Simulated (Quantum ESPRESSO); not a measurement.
**BiClO under changes of volume**

One of the cells (18.491 Å³/atom); the others are scaled copies at fixed shape and fractional positions:

```
Bi Cl O
1.0
     3.88551    0.00000    0.00000
     0.00000    3.88551    0.00000
     0.00000    0.00000    7.34890
Bi Cl O
2 2 2
Direct
  0.00000 0.50000 0.67096
  0.50000 0.00000 0.32904
  0.50000 0.00000 0.85280
  0.00000 0.50000 0.14720
  0.50000 0.50000 0.50000
  0.00000 0.00000 0.50000
```

* Program: Quantum ESPRESSO 7.5
* Functional: PBEsol
* Potentials or basis: PseudoDojo 0.4.1 SR PBEsol standard
* Cutoff: 1143 eV
* Density cutoff: 4572 eV
* k mesh: 7 × 7 × 4
* Occupations: fermi-dirac, width 0.05 eV
* Spin: no spin polarisation

```csv
volume (Å³/atom),energy over the lowest point (meV/atom),pressure (GPa),gap on the mesh (eV),largest force (eV/Å)
17.382,25.43,7.5,2.52,1.019
17.752,11.30,4.8,2.52,0.721
18.121,3.03,2.4,2.52,0.445
18.491,0.00,0.2,2.51,0.190
18.861,1.67,-1.7,2.51,0.123
19.231,7.53,-3.4,2.49,0.264
19.601,?,?,?,?
```

Problem. What does the run at 19.601 Å³/atom give?

Solution. Energy over the lowest point 17.17 meV/atom; pressure -4.9 GPa; gap on the mesh 2.48 eV; largest force 0.465 eV/Å.

Worked out: A Birch-Murnaghan fit of order 3 (a polynomial in V^(-2/3)) to the other rows has its minimum at 18.54 Å³/atom with B0 = V·E''(V) = 100 GPa and B' = 4.6 at fixed shape and positions, which overstates the stiffness. It gives 17.16 meV/atom at 19.601 Å³/atom, against the run's 17.17, and -dE/dV = -4.9 GPa, against -4.9. A parabola through the other rows of the gap, of slope -0.888 eV per unit of ln V there, extrapolates to 2.48 eV, against the run's 2.48.

Energies are extrapolated to zero smearing.

Caveats: spin-orbit coupling is left out, which as a rule narrows the gap of such compounds by several tenths of an eV; an odd mesh through Γ misses points on the zone boundary, where band edges often lie; forces of over 1 eV/Å show positions far from the minimum, so gaps and moduli don't describe the material at rest (some runs).

Cost: 7 timed runs behind this (PBEsol single point; inputs of 6 atoms) needed 1.7 to 2.1 min of wall time each (median 1.9 min), on 2 MPI ranks of Arm Neoverse V1. Launch command: `OMP_NUM_THREADS=1 mpirun -n 2 pw.x -nk 2 -in pw.in > pw.out`. The hosts were shared, so the times are rough.
